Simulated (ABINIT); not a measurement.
A run of ABINIT 10.8.3 (patched build) is set up as follows.

Contents of run.abi:

```
pp_dirpath "./"
pseudos "Tl.GGA_PBE-JTH.xml, Cl.GGA_PBE-JTH.xml"

structure "poscar:POSCAR"
natom 2

ecut 680.284656 eV
pawecutdg 47.0

kptopt 1
ngkpt 7 7 7
nshiftk 1
shiftk 0.0 0.0 0.0

ixc 11

nband 14
occopt 3
tsmear 0.00183747

nstep 100
tolvrs 1.0e-9

iomode 3
prtwf 0
prteig 0
prtebands 0
enunit 2
prtden 1
prtvha 1
prtvclmb 1
prtpot 1
```

POSCAR

```
TlCl
1.0
    0.0000000000      3.2195507644      3.2195507644
    3.2195507644      0.0000000000      3.2195507644
    3.2195507644      3.2195507644      0.0000000000
Tl Cl
1 1
Direct
    0.0000000000      0.0000000000      0.0000000000  Tl
    0.5000000000      0.5000000000      0.5000000000  Cl
```

Potentials or basis: JTH PAW PBE v2.0.

Command:

```bash
$ abinit run.abi > log 2>&1
```

(1) Estimate the band gap on the k mesh.

(2) What does it give for the pressure?

Answers

(1) 2.72 eV, direct.

(2) 0.6 GPa.

Caveat: spin-orbit coupling is left out, which as a rule narrows the gap of such compounds by several tenths of an eV; an odd mesh through Γ misses points on the zone boundary, where band edges often lie.

Cost: the PBE single point behind this (2 atoms in its input) needed 27 s of wall time on one thread of Intel Xeon 6975P-C (Granite Rapids). The host was shared with other jobs, which can slow a run.
